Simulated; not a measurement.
LaTe:

```
La Te
1.0
     0.00000    3.21800    3.21800
     3.21800    0.00000    3.21800
     3.21800    3.21800    0.00000
La Te
1 1
Direct
  0.00000 0.00000 0.00000
  0.50000 0.50000 0.50000
```

Base run:

| Property | Result |
| --- | --- |
| Program | unnamed code |
| Functional | LDA |
| Potentials or basis | all-electron LAPW, scalar-relativistic |
| Cutoff | 163 eV |
| Density cutoff | 650 eV |
| Basis error allowed | 0.001 eV/atom |
| k mesh | 7 × 7 × 7 |
| Occupations | fermi-dirac, width 0.05 eV |
| Spin | no spin polarisation |

Its results: pressure -2.5 GPa.

Task: The run is repeated on the same cell with these changes: functional from LDA to r2SCAN. What comes out?

Result: Pressure 1.7 GPa.

Not every run made on this cell is shown here.

Wall-clock times with 2 atoms in the input: LDA band structure, 6.9 s; r2SCAN band structure, 10 s. They ran on 2 threads of Arm Neoverse V1. Each time covers all that its run computed. The hosts were shared, and the program was a development build.
